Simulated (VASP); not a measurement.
Runs of VASP 6.6.1 on YAs. The structure is cubic, space group Fm-3m (No. 225). The conventional cell has a = 5.810 Å, b = 5.810 Å, c = 5.810 Å, α = 90.00°, β = 90.00°, γ = 90.00°. Y (site symmetry m-3m) has 6 As at 2.90 Å as nearest neighbours. As (site symmetry m-3m) has 6 Y at 2.90 Å as nearest neighbours. 

```csv
k mesh,mesh quality,gap on the mesh (eV),pressure (GPa)
3 × 3 × 3,coarse,none,(a)
7 × 7 × 7,not flagged,none,-2.4
4 × 4 × 4,coarse,none,-2.2
8 × 8 × 8,not flagged,none,-2.4
```

Alike in all rows: task single point; level PBEsol; potentials or basis VASP PAW PBE potentials, release 64 (Y_sv, As); no spin polarisation; cell as given; cutoff (eV) 520; smearing fermi-dirac 0.1 eV.

Task: Estimate the missing entries.

Result: (a) -2.1.

Caveats: some runs use coarse meshes; the PAW data sets were made with another functional, which shifts forces and pressure a little.

A k mesh can miss the band edges, and the runs leave out spin-orbit coupling on As, Y.

A gap of «none» marks a metal or a gap under the smearing width.

Cost: 4 timed runs behind this (PBEsol single point; inputs of 2 atoms) needed 6.2 to 25 s of wall time each, on one MPI rank of Intel Xeon Platinum 8488C (Sapphire Rapids). Launch command: `mpirun -np 1 vasp_std > vasp.out`. The hosts were shared with other jobs, which can slow a run.
